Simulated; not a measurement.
# B-11 quadrupole couplings across 6 crystals

Computed with an electronic-structure code: DFT, r2SCAN, plane waves and PAW, scalar-relativistic, 500 eV cutoff. Q = 40.59 mb (Pyykkö 2018), I = 3/2. The cells come from the Materials Project (computed, not necessarily observed phases), with the atoms as given. Calculated pressures reach 3 GPa in size and forces 0.5 eV/Å in them. Spin–orbit coupling is left out, which moves gradients at and beside heavy atoms (Cs, La) by some per cent and at some sites by far more. At most two sites a crystal are listed; metals, magnetic cells and gradients under 0.03 × 10²¹ V/m² (0.12 where the gap is under 1 eV) that symmetry doesn't force to zero are left out, and those under about 0.1 are uncertain even in sign.

```json
{"crystal": "BHO2", "space group": "P2_1/c", "first shell of B": "3 O at 1.37 Å", "C_Q (MHz)": "2.51", "η": "0.15"}
{"crystal": "Na3La2B3O9", "space group": "Amm2", "first shell of B": "3 O at 1.38–1.40 Å", "C_Q (MHz)": "2.49", "η": "0.08"}
{"crystal": "Na3La2B3O9", "space group": "Amm2", "first shell of B": "3 O at 1.39 Å", "C_Q (MHz)": "2.60", "η": "0.03"}
{"crystal": "BHO2", "space group": "P2_1/c", "first shell of B": "4 O at 1.43–1.55 Å", "C_Q (MHz)": "0.740", "η": "0.67"}
{"crystal": "MgB2H8", "space group": "I4_1/acd", "first shell of B": "4 H at 1.22–1.23 Å", "C_Q (MHz)": "?", "η": "?"}
{"crystal": "NaBH4", "space group": "Pnma", "first shell of B": "4 H at 1.22–1.24 Å", "C_Q (MHz)": "?", "η": "?"}
{"crystal": "CsB3H8", "space group": "Ama2", "first shell of B": "3 H at 1.21–1.27 Å, 2 B at 1.76–1.80 Å", "C_Q (MHz)": "0.911", "η": "0.73"}
{"crystal": "NaB3H8", "space group": "Pmmn", "first shell of B": "3 H at 1.21–1.27 Å, 2 B at 1.78 Å; also 2 Na at 3.03 Å", "C_Q (MHz)": "0.957", "η": "0.30"}
{"crystal": "CsB3H8", "space group": "Ama2", "first shell of B": "4 H at 1.21–1.48 Å, 2 B at 1.76 Å", "C_Q (MHz)": "2.14", "η": "0.48"}
{"crystal": "NaB3H8", "space group": "Pmmn", "first shell of B": "4 H at 1.21–1.44 Å, 2 B at 1.78 Å", "C_Q (MHz)": "1.89", "η": "0.68"}
```

Problem. Estimate the withheld values.

Solution. MgB2H8 (4 H at 1.22–1.23 Å): C_Q = 0.329 MHz, η = 0.00; NaBH4 (4 H at 1.22–1.24 Å): C_Q = 0.128 MHz, η = 0.71.

By the number of first neighbours, |C_Q| spans 2.5 to 2.6 MHz with 3, 0.13 to 0.74 MHz with 4, 0.91 to 0.96 MHz with 5, 1.9 to 2.1 MHz with 6.

Time and hardware: 6 timed runs behind this (inputs of 17 to 48 atoms) took 74 s to 3.3 min of wall time each (median 97 s), on one thread of Arm Neoverse V2. Launch command: `dft run input.yaml --threads 1 --pin off --max-ram 2560MiB --backend cpu --events-out ev --progress --plain --runs-dir out`. The hosts were shared, and the program was a development build.
